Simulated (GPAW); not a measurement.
Runs of GPAW 26.7.0 on W. It takes space group Im-3m (No. 229, cubic). Conventional cell: a = 3.165 Å, b = 3.165 Å, c = 3.165 Å, α = 90.00°, β = 90.00°, γ = 90.00°. W (site symmetry m-3m) has 8 W at 2.74 Å as nearest neighbours. 

| task | level | potentials or basis | U | cell | optimizer | fmax | max steps | convergence | eigensolver | gap on the mesh (eV) | pressure (GPa) | relaxed volume (Å³/atom) |
| --- | --- | --- | --- | --- | --- | --- | --- | --- | --- | --- | --- | --- |
| relaxation of cell and atoms | LDA | the program's PAW data sets (release 1.2.1) made for this functional, pw | - | relaxed | BFGS | 0.02 eV/Å | 60 | density=1e-05 forces=0.0001 | - | none | -0.1 | 15.35 |
| relaxation of cell and atoms | RPBE | the program's PAW data sets (release 1.2.1) made for this functional, pw | - | relaxed | BFGS | 0.02 eV/Å | 60 | density=1e-05 forces=0.0001 | - | none | -0.1 | (c) |
| relaxation of cell and atoms | revPBE | the program's PAW data sets (release 1.2.1) made for this functional, pw | - | relaxed | BFGS | 0.02 eV/Å | 60 | density=1e-05 forces=0.0001 | - | none | -0.1 | 16.30 |
| relaxation of cell and atoms | PBEsol | PAW data sets generated in the run's folder for this functional, pw | - | relaxed | BFGS | 0.02 eV/Å | 60 | density=1e-05 forces=0.0001 | - | none | 0.0 | 15.68 |
| relaxation of cell and atoms | PBE | GPAW PAW data sets (gpaw-data 1.2.1), pw | - | relaxed | BFGS | 0.02 eV/Å | 60 | density=1e-05 forces=0.0001 | - | none | 0.0 | 16.13 |
| relaxation of cell and atoms | r2SCAN | GPAW PAW data sets (gpaw-data 1.2.1), pw | - | relaxed | BFGS | 0.02 eV/Å | 60 | density=1e-05 forces=0.0001 | - | none | 0.0 | 15.99 |
| single point | LDA | the program's PAW data sets (release 1.2.1) made for this functional, pw | - | as given | - | - | - | - | - | none | (b) | - |
| relaxation of cell and atoms | BLYP | PAW data sets generated in the run's folder for this functional, pw | - | relaxed | BFGS | 0.02 eV/Å | 60 | density=1e-05 forces=0.0001 | davidson | none | -0.2 | 16.63 |
| single point | LDA+U | the program's PAW data sets (release 1.2.1) made for this functional, pw | W d U = 2 eV | as given | - | - | - | - | - | none | (a) | - |

Alike in all rows: no spin polarisation; k mesh 12 × 12 × 12; cutoff (eV) 600; smearing fermi-dirac 0.05 eV.

Fill in the values left out.

(a) -7.0; (b) -9.9; (c) 16.36.

Caveats: the real-space grid changes only in steps as the cell moves (some runs); the PAW data sets were made with another functional, which shifts forces and pressure a little (some runs); U without spin polarisation on a metal has little footing (some runs); the U is typed as a test and isn't derived for this compound (some runs).

A k mesh can miss the band edges, and the runs leave out spin-orbit coupling on W.

A gap of «none» marks a metal or a gap under the smearing width.

Run times: 9 timed runs behind this needed 7.5 to 77 s of wall time each (median 20 s), on one thread of Arm Neoverse V2. For example: LDA single point, 7.5 s; LDA cell relaxation, 19 s; PBE cell relaxation, 20 s; RPBE cell relaxation, 20 s; BLYP cell relaxation, 21 s; r2SCAN cell relaxation, 77 s. This isn't a like-for-like benchmark. The hosts were shared with other jobs, which can slow a run.
